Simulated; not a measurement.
# YSi₂Ru₂: relaxation

The input file (plane waves):

```yaml
crystal:
  lattice:
    - [0.0, 4.139763, 0.0]
    - [4.139763, 0.0, 0.0]
    - [2.069881, 2.069881, -4.750262]
  atoms:
    - { symbol: "Y", position: [0.0, 0.0, 0.0] }
    - { symbol: Ru, position: [0.75, 0.25, 0.5] }
    - { symbol: Ru, position: [0.25, 0.75, 0.5] }
    - { symbol: Si, position: [0.375, 0.375, 0.25] }
    - { symbol: Si, position: [0.625, 0.625, 0.75] }
  symmetry: { tolerance: 0.0003 }
kpoints:
  mp_grid: { grid: [7, 7, 7], shift: [0, 0, 0] }
magnetization:
  spin_polarized: false
scf:
  occupations: { method: fermi_dirac }
  lower_state_search: "off"
hamiltonian:
  pseudopotentials: { kind: paw }
  xc: pbe
basis:
  ecutwfc: 420
  fft_grid_basis: typed
relax:
  max_steps: 40
output:
  forces: true
  stress: true
  eigenvalues: true
  bader: true
  populations: true
  elf: true
  write_potential: true
  volumetric_format: npy
  dos:
    e_range: [-12, 8]
    de: 0.05
    projected: { site_lists: { Ru: [Ru], Si: [Si], "Y": ["Y"] } }
  write_density: true
checkpoint:
  read: saved_state
```

Run with:

```bash
dft run input.yaml --threads 2 --pin off --max-ram 3584MiB --backend cpu --events-out ev --progress --plain --runs-dir out
```

Origin of the cell: a database entry, scaled a little.

The smearing width isn't typed, so it takes its default of 0.1 eV.

The saved state is a converged single point of the same cell.

Steps:

```json
{"step": "1", "ΔF (meV/atom)": "0.0", "max force component (eV/Å)": "0.919", "SCF iterations": "6", "step was": "accepted"}
{"step": "2", "ΔF (meV/atom)": "-7.1", "max force component (eV/Å)": "0.364", "SCF iterations": "6", "step was": "accepted"}
{"step": "3", "ΔF (meV/atom)": "-8.5", "max force component (eV/Å)": "0.015", "SCF iterations": "6", "step was": "accepted"}
{"step": "4", "ΔF (meV/atom)": "-8.5", "max force component (eV/Å)": "0.015", "SCF iterations": "6", "step was": "accepted"}
{"step": "5", "ΔF (meV/atom)": "-8.5", "max force component (eV/Å)": "0.000", "SCF iterations": "6", "step was": "accepted"}
```

The starting structure.

Space group I4/mmm (No. 139); the run's cell has a = 4.140 Å, b = 4.140 Å, c = 5.580 Å, α = 68.23°, β = 68.23°, γ = 90.00°. Shortest distances: Si–Si 2.38 Å, Ru–Si 2.39 Å, Ru–Ru 2.93 Å, Ru–Y 3.15 Å, Si–Y 3.16 Å.

The relaxed structure.

Space group I4/mmm (No. 139); the run's cell has a = 4.140 Å, b = 4.140 Å, c = 5.580 Å, α = 68.23°, β = 68.23°, γ = 90.00°. Shortest distances: Ru–Si 2.36 Å, Si–Si 2.47 Å, Ru–Ru 2.93 Å, Ru–Y 3.15 Å, Si–Y 3.18 Å.

```
CELL_PARAMETERS angstrom
0.00000 4.13976 0.00000
4.13976 0.00000 0.00000
2.06988 2.06988 -4.75026
ATOMIC_POSITIONS crystal
Y 0.00000 0.00000 0.00000
Ru 0.75000 0.25000 0.50000
Ru 0.25000 0.75000 0.50000
Si 0.36996 0.36996 0.26007
Si 0.63004 0.63004 0.73993
```

| Property | Result |
| --- | --- |
| Free energy lowered by | 8.5 meV/atom |
| Final pressure | 4.52 GPa |
| Relaxation steps listed | 5 |

Caveats: no moments, though an odd count or open d shells may carry them; the SCF threshold is looser than advised for a stress; the relaxation held the start's symmetry, so the end may be a saddle point.

It ran for 35 s on 2 threads of Intel(R) Xeon(R) Platinum 8559C (Emerald Rapids) (shared host), peak memory 0.5 GiB, from a saved density.
